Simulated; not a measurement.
What is wrong with this input? (Ti2O3)

Intended: Ti2O3, PBE, plane waves and PAW. The input:

```yaml
crystal:
  lattice:
    - [2.5745011249, 1.4863889175, 4.54733]
    - [-2.5745011249, 1.4863889175, 4.54733]
    - [0.0, -2.972777835, 4.54733]
  atoms:
    - { symbol: Ti, position: [0.845, 0.845, 0.845] }
    - { symbol: Ti, position: [0.655, 0.655, 0.655] }
    - { symbol: Ti, position: [0.155, 0.155, 0.155] }
    - { symbol: Ti, position: [0.345, 0.345, 0.345] }
    - { symbol: O, position: [0.067, 0.433, 0.75] }
    - { symbol: O, position: [0.75, 0.067, 0.433] }
    - { symbol: O, position: [0.433, 0.75, 0.067] }
    - { symbol: O, position: [0.933, 0.567, 0.25] }
    - { symbol: O, position: [0.25, 0.933, 0.567] }
    - { symbol: O, position: [0.567, 0.25, 0.933] }
basis:
  ecutwfc: 420
kpoints:
  mp_grid: { grid: [12, 12, 12] }
hamiltonian:
  xc: PW91x
scf:
  occupations: { method: gaussian, width: 0.1 }
output:
  forces: true
  stress: true
  eigenvalues: true
```

Command:

```bash
dft run input.yaml --threads 2 --pin off --max-ram 5120MiB --backend cpu --events-out ev --progress --plain --runs-dir out
```

Output, shortened:

```text
Error: YAML parse error: error: line 22 column 7: hamiltonian.xc: unknown variant `PW91x`, expected one of `lda`, `lda-pw`, `pw92`, `pbe`, `pbesol`, `rpbe`, `revpbe`, `blyp`, `pbe0`, `revpbe0`, `b3lyp`, `b3lyp5`, `hse06`, `wpbeh`, `hiss`, `lc_wpbe`, `cam_b3lyp`, `hf`, `r2scan`, `r2scanh`, `r2scan0`, `r2scan50`
  --> <input>:22:7
   |
20 |   mp_grid: { grid: [12, 12, 12] }
21 | hamiltonian:
22 |   xc: PW91x
   |       ^ hamiltonian.xc: unknown variant `PW91x`, expected one of `lda`, `lda-pw`, `pw92`, `pbe`, `pbesol`, `rpbe`, `revpbe`, `blyp`, `pbe0`, `revpbe0`, `b3lyp`, `b3lyp5`, `hse06`, `wpbeh`, `hiss`, `lc_wpbe`, `cam_b3lyp`, `hf`, `r2scan`, `r2scanh`, `r2scan0`, `r2scan50`
23 | scf:
24 |   occupations: { method: gaussian, width: 0.1 }
   |
```

Question: Which fault does the input hold?
A. No spin polarisation on a magnet
B. A smearing wider than the gap allows
C. An atom listed twice
D. A functional's name that the program doesn't know
E. Lattice vectors in bohr read as angstrom

Answer: D. The name isn't in the program's list. The cure is a listed name.

The change to the input:

```diff
 hamiltonian:
-  xc: PW91x
+  xc: pbe
```

With the mended input the run converges and gives a pressure of 1.08 GPa, a largest force of 0.205 eV/Å, no gap.

The mended run took 35 s on 2 threads of Intel(R) Xeon(R) Processor @ 2.70GHz, with other jobs on the host, peak memory 0.93 GiB.